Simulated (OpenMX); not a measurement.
# Ti2O under changes of volume

One of the cells (11.828 Å³/atom); the others are scaled copies at fixed shape and fractional positions:

```
CELL_PARAMETERS angstrom
2.93873 0.00000 0.00000
-1.46937 2.54502 0.00000
0.00000 0.00000 4.74421
ATOMIC_POSITIONS crystal
Ti 0.33333 0.66667 0.72126
Ti 0.66667 0.33333 0.27874
O 0.00000 0.00000 0.00000
```

```yaml
Program: OpenMX 3.8.5
Functional: PBE
Potentials_or_basis: OpenMX 2013 PBE set, Ti7.0-s3p2d1, O6.0-s2p2d1, fixed grid of 30 × 30 × 56 points
k_mesh: 11 × 11 × 7
Occupations: fermi-dirac, width 0.05 eV
Spin: no spin polarisation
```

```csv
volume (Å³/atom),energy over the lowest point (meV/atom),largest force (eV/Å)
10.900,?,?
11.132,64.11,1.016
11.364,37.25,0.996
11.828,5.81,0.945
12.059,0.00,0.929
12.291,0.01,0.909
```

Task: What does the run at 10.900 Å³/atom give?

Result: Energy over the lowest point 99.54 meV/atom; largest force 1.047 eV/Å.

Worked out: A Birch-Murnaghan fit of order 3 (a polynomial in V^(-2/3)) to the other rows has its minimum at 12.17 Å³/atom with B0 = V·E''(V) = 203 GPa and B' = 3.6 at fixed shape and positions, which overstates the stiffness. It gives 99.33 meV/atom at 10.900 Å³/atom, against the run's 99.54.

Energies are extrapolated to zero smearing.

Caveats: the transition metal has a single d function, too few for pressures, volumes and moments; the basis of atomic orbitals isn't converged, which shifts pressures, moduli and gaps; forces of over 1 eV/Å show positions far from the minimum, so gaps and moduli don't describe the material at rest (some runs).

Timing: 6 timed runs behind this (PBE single point; inputs of 3 atoms) took 1.7 to 2.2 min of wall time each (median 1.9 min), on one thread of Arm Neoverse V1. Launch command: `openmx Ti2O.dat -nt 1 > Ti2O.std`. The hosts were shared, so the times are rough.
